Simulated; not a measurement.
Runs of the program on BW. Symmetry: Cmcm, No. 63, orthorhombic system. Conventional cell: a = 3.162 Å, b = 8.482 Å, c = 3.095 Å, α = 90.00°, β = 90.00°, γ = 90.00°. Around W (site symmetry m2m) lie 7 B at 2.32 to 2.50 Å. Around B (site symmetry m2m) lie 2 B at 1.86 Å. The cell comes from a database or a generator and needn't be the stable form of this composition.

```tsv
task	level	cell	points for each segment of the path	gap on the mesh (eV)	pressure (GPa)	relaxed volume (Å³/atom)	largest force (eV/Å)
band structure	HSE06	as given	4	none	-3.5	-	(a)
relaxation of cell and atoms	HSE06	relaxed	-	none	0.0	10.28	-
relaxation of cell and atoms	PBE0	relaxed	-	none	0.0	10.28	-
single point	PBE0	as given	-	none	-3.4	-	0.16
```

Alike in all rows: potentials or basis built-in PAW; no spin polarisation; k mesh 6 × 6 × 6; cutoff (eV) 420; smearing fermi-dirac 0.05 eV.

Fill in the values left out.

(a) 0.09.

Caveats: the PAW data sets come from PBE, with cores solved anew for the run's functional, which leaves a small shift of forces and pressure; the thresholds are loose for stress (some runs); the plane-wave basis is chosen anew once the cell has moved, so the energies of steps on either side of that aren't comparable (some runs); spin-orbit coupling is left out, which moves the levels of the heavy elements (some runs).

A k mesh can miss the band edges, and the runs leave out spin-orbit coupling on W.

A gap of «none» marks a metal or a gap under the smearing width.

Wall-clock times with 4 atoms in the input: PBE0 single point, 40 s; HSE06 band structure, 1.8 min; HSE06 cell relaxation, 3 min; PBE0 cell relaxation, 3.8 min. They ran on one NVIDIA H100 GPU, with 2 threads of AMD EPYC 7R13 (Zen 3). The times give a sense of scale, and aren't a controlled comparison. The hosts were shared with other jobs. The program was a development build.
